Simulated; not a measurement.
# NbB2 (P6/mmm): a series of runs

The runs below take NbB2 through band structure, with PBEsol.

Everything below comes from runs of the program. Logs are shortened: lines on timing, memory, paths and dates and some standing lists are left out, and cuts for length are marked.

## Step 1: The structure

It takes space group P6/mmm (No. 191, hexagonal). Conventional cell: a = 3.086 Å, b = 3.086 Å, c = 3.306 Å, α = 90.00°, β = 90.00°, γ = 120.00°. Nb (site symmetry 6/mmm) has 12 B at 2.43 Å as nearest neighbours. B (site symmetry -6m2) has 3 B at 1.78 Å as nearest neighbours.

## Step 2: Band structure, PBEsol

The input, input.yaml:

```yaml
crystal:
  lattice:
    - [3.086, 0.0, 0.0]
    - [-1.543, 2.6725543961, 0.0]
    - [0.0, 0.0, 3.306]
  atoms:
    - { symbol: Nb, position: [0.0, 0.0, 0.0] }
    - { symbol: B, position: [0.6666666667, 0.3333333333, 0.5] }
    - { symbol: B, position: [0.3333333333, 0.6666666667, 0.5] }
kpoints:
  mp_grid: { grid: [10, 10, 8] }
  band_path:
    path:
      - [0.0, 0.0, 0.0]
      - [0.5, 0.0, 0.0]
      - [0.3333333333, 0.3333333333, 0.0]
      - [0.0, 0.0, 0.0]
      - [0.0, 0.0, 0.5]
      - [0.5, 0.0, 0.5]
      - [0.3333333333, 0.3333333333, 0.5]
      - [0.0, 0.0, 0.5]
    npoints: 6
scf:
  occupations: { method: fermi_dirac, width: 0.05 }
hamiltonian:
  xc: pbesol
  pseudopotentials: { kind: all_electron, lapw: { basis_error: 0.002 } }
output:
  forces: true
  stress: true
  eigenvalues: true
```

Potentials or basis: all-electron LAPW, scalar-relativistic.

Launch:

```sh
dft run input.yaml --threads 2 --pin off --max-ram 8192MiB --backend cpu --events-out ev --progress --plain --runs-dir out
```

Standard output:

```text
Warning: RAYON_NUM_THREADS=2 ignored (pool sized by the plan → 2); use --threads N
LAPW: plane waves up to 8.430 Å⁻¹, error target 2.0e-3 eV per atom; small_component_spin mean_spin; B in spheres of 0.891 Å, 5 of its electrons in bands, Dirac shells []; Nb in spheres of 1.246 Å, 31 of its electrons in bands, Dirac shells [] (how accurate: hamiltonian.pseudopotentials.lapw.basis_error, Limitations)
Engine: dft, aarch64-unknown-linux-gnu
Pseudopotentials: kind: all_electron
Pseudopotential: Nb, LAPW, valence charge 31, lapw/all_electron/scalar/gaussian/Nb, Koelling and Harmon's equation, gaussian nucleus
Pseudopotential: B, LAPW, valence charge 5, lapw/all_electron/scalar/gaussian/B, Koelling and Harmon's equation, gaussian nucleus
Functional definition: PBEsol
  exchange = pbesol_x
  correlation = pbesol_c
Crystal: 3 atoms, lattice volume = 27.266 Å³
Basis set: ecut = 270.7856424224476 eV, 255 PW (Γ), exchange–correlation at level 2
Bands: 25, of which v1, the nominal top of the filled ones, is band 21 counted from 1 (20 counted from 0)
Symmetry: 24 space group operations
Space group: P6/mmm (ITA 191), of the structure as read, at distance tolerance 3.0e-5 Å
k-points: 70 of 800
Non-local potential: Nb, projectors of the file, none
Non-local potential: B, projectors of the file, none
Initial density: superposition of atomic densities (chi_scale 0.1, normalization cell, long waves kept (reshape's long-wave potential 0.00 eV rms))
Initial wavefunctions: plane waves of lowest kinetic energy (no species holds an atomic orbital)
Functional: x = pbesol(κ = 0.804, μ = 0.12345679012345678), c = pbesol(β = 0.046)
iter 1 solved again at ethr=2.19e-2 eV; its pass at ethr=1.00e-1 eV (dr2=8.98e0 eV) is discarded
SCF iter   1: F=—  HF=-105240.462274 eV  |F-HF|=—  |Δ(HF+E_count)|=         —  Δρ=1.33e-1  dr2=8.98e0  ethr=2.19e-2  ⟨swp⟩=2.0  Hψ=11578  notcnv=0
preconditioner: auto → none  [metal: Δε(μ)=0.022 eV  Ē_g=10.796 eV  σ=0.050 eV  W_gap=0.11  n_scr=8 (ndim 8)  ℏωp=23.6 eV  f_vac=0.000  D(μ)=0.99/eV (n_scr^D=8)  sad-step TF]
SCF iter   2: F=—  HF=-105237.475940 eV  |F-HF|=—  |Δ(HF+E_count)|=    2.99e0  Δρ=4.87e-2  dr2=1.22e0  ethr=2.19e-2  ⟨swp⟩=2.3  Hψ=4510  notcnv=0
iter 3 solved again at ethr=1.38e-4 eV; its pass at ethr=2.98e-3 eV (dr2=5.64e-2 eV) is discarded
SCF iter   3: F=—  HF=-105237.211898 eV  |F-HF|=—  |Δ(HF+E_count)|=   2.64e-1  Δρ=1.28e-2  dr2=5.65e-2  ethr=1.38e-4  ⟨swp⟩=2.0  Hψ=9218  notcnv=0
SCF iter   4: F=—  HF=-105237.178012 eV  |F-HF|=—  |Δ(HF+E_count)|=         —  Δρ=4.60e-3  dr2=3.35e-3  ethr=1.38e-4  ⟨swp⟩=3.0  Hψ=5340  notcnv=0
the basis was enlarged: its passes take 36.1 KiB over the memory plan, 2 of 2 planned eigensolver slots
SCF iter   5: F=—  HF=-105237.171283 eV  |F-HF|=—  |Δ(HF+E_count)|=   6.73e-3  Δρ=1.53e-3  dr2=3.80e-4  ethr=8.17e-6  ⟨swp⟩=2.9  Hψ=5129  notcnv=0
SCF iter   6: F=—  HF=-105237.171173 eV  |F-HF|=—  |Δ(HF+E_count)|=   1.10e-4  Δρ=2.05e-4  dr2=1.25e-5  ethr=9.26e-7  ⟨swp⟩=2.0  Hψ=4954  notcnv=0
SCF iter   7: F=—  HF=-105237.171156 eV  |F-HF|=—  |Δ(HF+E_count)|=   1.69e-5  Δρ=3.48e-5  dr2=5.43e-7  ethr=3.06e-8  ⟨swp⟩=2.3  Hψ=4978  notcnv=0
SCF iter   8: F=-105237.171156 eV  HF=-105237.171156 eV  |F-HF|=9.52e-9  |Δ(HF+E_count)|=   3.02e-7  Δρ=4.62e-6  dr2=8.15e-9  ethr=1.32e-9  ⟨swp⟩=3.0  Hψ=5087  notcnv=0
SCF 1 converged in 8 iterations: F = -105237.171156 eV  dr2 = 8.15e-9
NSCF: frozen V_eff on 43 k-points
SCF converged after 8 iterations
Free energy (F): -105237.171156 eV
Harris-Foulkes:  -105237.171156 eV  (|F-HF|=9.52e-9)
Internal energy: -105237.161201 eV  (E = F + TS)
E sigma→0 (E₀):  -105237.166179 eV
Entropy (-TS):   -0.009954 eV (-3.318 meV/atom)
Fermi energy:    20.210119 eV
--- Per-component energies (eV) ---
  E_band       = -5098.047320
  E_kinetic    = 108813.827768
  E_xc         = -3400.612858
  E_electrostatic = -210650.376111  (all electrons and nuclei)
  E_smearing   = -0.009954  (= −TS)
  E_closure    = 0.000000  (closes the sum)
  E_atoms      = -105209.714664  (free atoms, spherical and without spin; not in F)
  Σ components = -105237.171156   (vs F -105237.171156, Δ=0.00e0)
  Basis errors (estimates in eV, not in F): energy 9.5e-4 per atom: plane waves 9.1e-4 (4.9e-4 summed), levels above the bands 5.6e-41, relativity 4.8e-9, radial functions 3.7e-5, core shells 4.1e-11; eigenvalues (radial functions only) 4.2e-6; not estimated: angular momenta, meshes, grids; target (lapw.basis_error) 2.0e-3; muffin-tin radii B 0.891 Å, Nb 1.246 Å
--- Forces (eV/Å), atoms counted from 1 ---
  atom   1  Nb    -0.00000000    -0.00000000     0.00000000
  atom   2  B     -0.00000000     0.00000000     0.00000000
  atom   3  B      0.00000000    -0.00000000    -0.00000000
  max |Σ_I F_I| component: 3.70e-17 eV/Å
--- Stress (GPa, compression-positive) ---
        1.188022      -0.000000      -0.000000
       -0.000000       1.188022      -0.000000
       -0.000000      -0.000000      -1.095494
  P = ⅓ Tr σ = 0.4268 GPa (4.268 kbar)
--- Band table (eV; the first three rows and the last of 70) ---
  k-point 0: bands = ["-415.1798", "-323.3345", "-323.3092", "-323.3092", "-173.1889", "-173.1826", "-173.1826", "-173.1641", "-173.1641", "-152.7440", "-152.7301", "-35.3850", "-11.6159", "-11.1369", "-11.1369", "5.8963", "15.8723", "15.8965", "15.8965", "17.0766", "21.5213", "21.5213", "23.4249", "23.4249", "24.5706"]
  k-point 1: bands = ["-415.1798", "-323.3345", "-323.3092", "-323.3092", "-173.1889", "-173.1826", "-173.1826", "-173.1641", "-173.1641", "-152.7440", "-152.7301", "-35.3815", "-11.6735", "-11.1324", "-11.1324", "6.1513", "14.9988", "16.0732", "16.0732", "17.8367", "20.6796", "20.6796", "22.8817", "22.8817", "24.6804"]
  k-point 2: bands = ["-415.1798", "-323.3345", "-323.3092", "-323.3092", "-173.1889", "-173.1826", "-173.1826", "-173.1641", "-173.1641", "-152.7440", "-152.7301", "-35.3729", "-11.8099", "-11.1214", "-11.1214", "6.8456", "13.6002", "16.5968", "16.5968", "19.0376", "19.5129", "19.5129", "21.6031", "21.6031", "24.6250"]
  k-point 69: bands = ["-415.1798", "-323.3345", "-323.3092", "-323.3092", "-173.1889", "-173.1826", "-173.1826", "-173.1641", "-173.1641", "-152.7379", "-152.7362", "-35.2563", "-11.7877", "-11.6967", "-11.5522", "9.5885", "10.5442", "14.0491", "15.7804", "15.9156", "22.4698", "24.6055", "24.7029", "25.2500", "26.1109"]
```

Wall time 5.8 s (2 threads of Arm Neoverse V2, shared host); peak memory 0.31 GiB.

What came out:

```
Free energy             : -105237.1712 eV
Pressure                : 0.4 GPa
Band gap along the path : none (metal or under the smearing width)
```

Stress tensor (GPa, compression positive):
```
 1.19  0.00  0.00
 0.00  1.19  0.00
 0.00  0.00 -1.10
```

Levels at the corners of the path, in eV from the Fermi level:
| point | band 16 | band 17 | band 18 | band 19 | band 20 | band 21 | band 22 | band 23 | band 24 | band 25 |
| --- | --- | --- | --- | --- | --- | --- | --- | --- | --- | --- |
| Γ | -14.31 | -4.34 | -4.31 | -4.31 | -3.13 | 1.31 | 1.31 | 3.21 | 3.21 | 4.36 |
| M | -10.56 | -9.76 | -5.25 | -4.50 | -4.22 | 0.36 | 1.78 | 2.67 | 3.28 | 6.05 |
| K | -9.10 | -9.10 | -8.55 | -3.80 | -3.80 | 0.07 | 0.07 | 1.14 | 7.46 | 7.46 |
| Γ | -14.31 | -4.34 | -4.31 | -4.31 | -3.13 | 1.31 | 1.31 | 3.21 | 3.21 | 4.36 |
| A | -11.93 | -8.63 | -1.93 | -1.93 | -1.75 | -1.75 | -1.16 | -1.16 | 0.66 | 4.34 |
| L | -11.37 | -8.16 | -6.27 | -5.85 | -3.36 | 2.20 | 3.05 | 3.64 | 5.16 | 5.22 |
| H | -10.18 | -10.18 | -6.17 | -4.31 | -4.31 | 2.29 | 4.75 | 4.75 | 5.20 | 5.20 |
| A | -11.93 | -8.63 | -1.93 | -1.93 | -1.75 | -1.75 | -1.16 | -1.16 | 0.66 | 4.34 |

## Step 3: Band structure, PBEsol

Edit input.yaml of step 2 so:

```diff
@@ -26,3 +26,6 @@
   xc: pbesol
-  pseudopotentials: { kind: all_electron, lapw: { basis_error: 0.002 } }
+  pseudopotentials:
+    kind: all_electron
+    lapw: { basis_error: 0.002 }
+    relativity: none
 output:
```

Potentials or basis: all-electron LAPW, non-relativistic.

Launch:

```sh
dft run input.yaml --threads 2 --pin off --max-ram 8192MiB --backend cpu --events-out ev --progress --plain --runs-dir out
```

It took 5.7 s on 2 threads of Arm Neoverse V2, shared host; peak memory 0.31 GiB.

Results (log left out):

```
Free energy             : -103482.9337 eV
Pressure                : 2.6 GPa
Band gap along the path : none (metal or under the smearing width)
```

Stress tensor (GPa, compression positive):
```
3.36 0.00 0.00
0.00 3.36 0.00
0.00 0.00 1.18
```

Levels at the corners of the path, in eV from the Fermi level:
```csv
point,band 18,band 19,band 20,band 21,band 22,band 23
Γ,-4.26,-4.24,-2.94,1.21,1.21,3.18
M,-5.20,-4.46,-4.08,0.29,1.92,2.55
K,-8.29,-3.77,-3.77,0.06,0.06,1.13
Γ,-4.26,-4.24,-2.94,1.21,1.21,3.18
A,-1.83,-1.83,-1.76,-1.76,-1.19,-1.19
L,-6.20,-5.70,-3.09,2.12,2.91,3.81
H,-5.98,-4.15,-4.15,2.16,4.65,4.65
A,-1.83,-1.83,-1.76,-1.76,-1.19,-1.19
```

Caveat: relativity is left out, which matters for the heavier elements.
